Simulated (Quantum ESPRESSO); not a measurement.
Wanted: the native input for a Quantum ESPRESSO 7.5 run.

| Quantity | Value |
| --- | --- |
| Task | work function |
| Functional | PBE |
| Potentials or basis | PseudoDojo 0.4.1 SR PBE standard |
| Cutoff | 1116 eV |
| Density cutoff | 4463 eV |
| k mesh | 10 × 10 × 1 |
| Occupations | fermi-dirac, width 0.05 eV |
| Spin | no spin polarisation |
| Boundary across the vacuum | none |
| Mixing mode | local-TF |
| Mixing beta | 0.3 |
| Most SCF iterations | 150 |
| SCF threshold | 7e-09 Ry |

Slab: Al4Ag3, a slab with vacuum.

```
Al Ag
1.0
     2.92639    0.00000    0.00000
    -1.46319    2.53433    0.00000
     0.00000    0.00000   28.28281
Al Ag
4 3
Direct
  0.00000 0.00000 0.26518
  0.00000 0.00000 0.42173
  0.00000 0.00000 0.57827
  0.00000 0.00000 0.73482
  0.66667 0.33333 0.34345
  0.66667 0.33333 0.50000
  0.66667 0.33333 0.65655
```

The input as run:

pw.in

```
&CONTROL
  calculation = 'scf'
  prefix = 'pwscf'
  outdir = './tmp'
  pseudo_dir = './pseudo'
  tprnfor = .true.
  disk_io = 'low'
/
&SYSTEM
  ibrav = 0
  celldm(1) = 8
  nat = 7
  ntyp = 2
  ecutwfc = 82
  nbnd = 46
  occupations = 'smearing'
  smearing = 'fd'
  degauss = 0.00367493
/
&ELECTRONS
  conv_thr = 7d-09
  electron_maxstep = 150
  mixing_beta = 0.3
  mixing_mode = 'local-TF'
/
ATOMIC_SPECIES
Al    26.9815 Al.upf
Ag   107.8682 Ag.upf
CELL_PARAMETERS alat
  0.6912586398588   0.0000000000000   0.0000000000000
 -0.3456293199236   0.5986475426998   0.0000000000000
  0.0000000000000   0.0000000000000   6.6808463940032
ATOMIC_POSITIONS crystal
Al     0.0000000000    0.0000000000    0.2651787120
Ag     0.6666666700    0.3333333400    0.3434524747
Al     0.0000000000    0.0000000000    0.4217262373
Ag     0.6666666700    0.3333333400    0.5000000000
Al     0.0000000000    0.0000000000    0.5782737627
Ag     0.6666666700    0.3333333400    0.6565475253
Al     0.0000000000    0.0000000000    0.7348212880
K_POINTS automatic
10 10 1 0 0 0
```

pp_density.in

```
&INPUTPP
  prefix = 'pwscf'
  outdir = './tmp'
  filplot = 'density.dat'
  plot_num = 0
/
&PLOT
  nfile = 1
  filepp(1) = 'density.dat'
  iflag = 3
  output_format = 6
  fileout = 'density.cube'
/
```

pp_potential.in

```
&INPUTPP
  prefix = 'pwscf'
  outdir = './tmp'
  filplot = 'potential.dat'
  plot_num = 11
/
&PLOT
  nfile = 1
  filepp(1) = 'potential.dat'
  iflag = 3
  output_format = 6
  fileout = 'potential.cube'
/
```

pp_elf.in

```
&INPUTPP
  prefix = 'pwscf'
  outdir = './tmp'
  filplot = 'elf.dat'
  plot_num = 8
/
&PLOT
  nfile = 1
  filepp(1) = 'elf.dat'
  iflag = 3
  output_format = 6
  fileout = 'elf.cube'
/
```

Potentials or basis: PseudoDojo 0.4.1 SR PBE standard.

The run is started by

```console
$ OMP_NUM_THREADS=1 pw.x -in pw.in > pw.out
$ OMP_NUM_THREADS=1 pp.x -in pp_density.in > pp_density.out
$ OMP_NUM_THREADS=1 pp.x -in pp_potential.in > pp_potential.out
$ OMP_NUM_THREADS=1 pp.x -in pp_elf.in > pp_elf.out
```

Results of the run:

```yaml
Largest_force: 0.474 eV/Å
Band_gap_on_the_k_mesh: none (metal or under the smearing width)
Work_function_of_the_upper_face: 4.33 eV
Work_function_of_the_lower_face: 4.33 eV
```

It took 5 min on 1 thread of Arm Neoverse V1, with other jobs on the host, peak memory 0.41 GiB.
